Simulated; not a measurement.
# YMgGa: input and output

Input file of the program:

```yaml
crystal:
  lattice:
    - [3.610461, 6.253499, 0.0]
    - [-3.610461, 6.253499, 0.0]
    - [0.0, 0.0, 4.391322]
  atoms:
    - { symbol: "Y", position: [0.57308, 0.42692, 0.5] }
    - { symbol: "Y", position: [0.42692, 0.0, 0.5] }
    - { symbol: "Y", position: [0.0, 0.57308, 0.5] }
    - { symbol: Ga, position: [0.3333, 0.3334, 0.0] }
    - { symbol: Ga, position: [0.6667, 0.6666, 0.0] }
    - { symbol: Ga, position: [0.0, 0.0, 0.5] }
    - { symbol: Mg, position: [0.2443, 0.7557, 0.0] }
    - { symbol: Mg, position: [0.7557, 0.0, 0.0] }
    - { symbol: Mg, position: [0.0, 0.2443, 0.0] }
kpoints:
  mp_grid: { grid: [2, 2, 3], shift: [0, 0, 0] }
magnetization:
  spin_polarized: false
scf:
  occupations: { method: methfessel_paxton, width: 0.1689 }
hamiltonian:
  pseudopotentials: { kind: paw }
  xc: hse06
basis:
  ecutwfc: 420
  fft_grid_basis: typed
output:
  forces: true
  stress: true
  eigenvalues: true
  bader: true
  populations: true
  elf: true
  write_potential: true
  volumetric_format: npy
  dos:
    e_range: [-12, 8]
    de: 0.05
    projected: { site_lists: { Ga: [Ga], Mg: [Mg], "Y": ["Y"] } }
    method: { smearing: { sigma: 0.1, scheme: gaussian } }
```

Output (shortened):

```
SCF iter   1: F=—  Δρ=1.86e-3  dr2=1.11e-2
SCF iter   2: F=—  S|Δr|=    0.00e0  Δρ=8.63e-4  dr2=2.11e-3
SCF iter   3: F=—  S|Δr|=    0.00e0  Δρ=4.05e-4  dr2=4.50e-4
SCF iter   4: F=—  S|Δr|=    0.00e0  Δρ=1.07e-4  dr2=1.59e-5
SCF iter   5: F=—  S|Δr|=    0.00e0  Δρ=2.02e-5  dr2=6.67e-7
SCF iter   6: F=—  S|Δr|=    0.00e0  Δρ=7.75e-6  dr2=2.32e-7
SCF iter   7: F=—  S|Δr|=    0.00e0  Δρ=3.22e-6  dr2=4.85e-8
SCF iter   8: F=—  S|Δr|=    0.00e0  Δρ=1.46e-6  dr2=3.06e-9
SCF iter   9: F=-28670.7882 eV  S|Δr|=    0.00e0  Δρ=4.48e-7  dr2=5.28e-10
SCF iter   1: F=—  Δρ=1.04e-2  dr2=1.79e-1
…
SCF iter   5: F=—  S|Δr|=    0.00e0  Δρ=1.06e-5  dr2=1.56e-7  defer=1
SCF iter   6: F=—  S|Δr|=    0.00e0  Δρ=2.91e-6  dr2=1.89e-8  defer=2
SCF iter   7: F=—  S|Δr|=    0.00e0  Δρ=6.26e-7  dr2=1.70e-9  defer=1
SCF iter   8: F=-28680.6702 eV  S|Δr|=    0.00e0  Δρ=3.72e-7  dr2=3.50e-10 (applied; sched 1.48e-12)
hybrid outer 2: dexx = +4.400e-5 eV, tail = 2.30e-7 eV, Δε = 6.64e-3 eV (about 1.91e-4 eV left of the loop's levels), ΔF = 1.46e-3 eV/Å (tail 5.87e-4)
SCF iter   1: F=—  Δρ=3.71e-6  dr2=3.01e-8
SCF iter   2: F=—  S|Δr|=    0.00e0  Δρ=1.58e-6  dr2=8.35e-9  defer=2
SCF iter   3: F=—  S|Δr|=    0.00e0  Δρ=1.04e-6  dr2=6.17e-9  defer=3
SCF iter   4: F=-28680.6702 eV  S|Δr|=    0.00e0  Δρ=4.92e-7  dr2=7.04e-10  defer=3
hybrid outer 3: dexx = +3.513e-8 eV, tail = 1.80e-9 eV, Δε = 1.92e-4 eV (about 1.85e-5 eV left of the loop's levels), ΔF = 1.12e-4 eV/Å (tail 1.88e-4)
Free energy (F): -28680.6702 eV
Frozen-core exchange: fock
Harris-Foulkes:  -28680.6702 eV  (|F-HF|=4.77e-10)
Internal energy: -28680.6498 eV  (E = F + TS)
E sigma→0 (E₀):  -28680.6651 eV
Entropy (-TS):   -0.0205 eV (-2.274 meV/atom)
Fermi energy:    9.7347 eV
Step filling:    the computed levels leave a gap of 0.0000 eV = 0.0 smearing widths at the electron count; against every level under it full and every level over it empty, smearing changes F+E_penalty+E_count by -13.075 meV and its σ→0 estimate by -7.959 meV
--- Forces (eV/Å), atoms counted from 1 ---
  atom   1  Y     -0.0811    -0.0002     0.0000
  atom   2  Y      0.0407     0.0705     0.0000
  atom   3  Y      0.0403    -0.0703     0.0000
  atom   4  Ga     0.0022    -0.0015     0.0000
  atom   5  Ga    -0.0024     0.0011     0.0000
  atom   6  Ga     0.0002     0.0003     0.0000
  atom   7  Mg    -0.0105     0.0007     0.0000
  atom   8  Mg     0.0048     0.0082     0.0000
  atom   9  Mg     0.0059    -0.0088     0.0000
--- Stress (GPa, compression-positive) ---
        1.3657       0.0002       0.0000
        0.0002       1.3659       0.0000
        0.0000       0.0000       3.0711
  P = ⅓ Tr σ = 1.9342 GPa (19.342 kbar)
--- Bader charges: 9 sites ---
  site symbol  charge [e]  shift [e]
     0      Y      1.4814     0.0000
     1      Y      1.4813     0.0000
     2      Y      1.4814     0.0000
     3     Ga     -2.7081     0.0000
     4     Ga     -2.7081     0.0000
     5     Ga     -3.0791     0.0000
     6     Mg      1.3504     0.0000
     7     Mg      1.3503     0.0000
     8     Mg      1.3505     0.0000
```

Origin: a database entry at a rescaled volume. Caveats: the exchange threshold is loose for a stress; the SCF threshold is loose for a stress; hybrid functional on a coarse k mesh; wide smearing.

Run time: the run behind this (9 atoms in its input) took 2.7 min (wall time) on 2 threads (processor not recorded). The program was a development build.
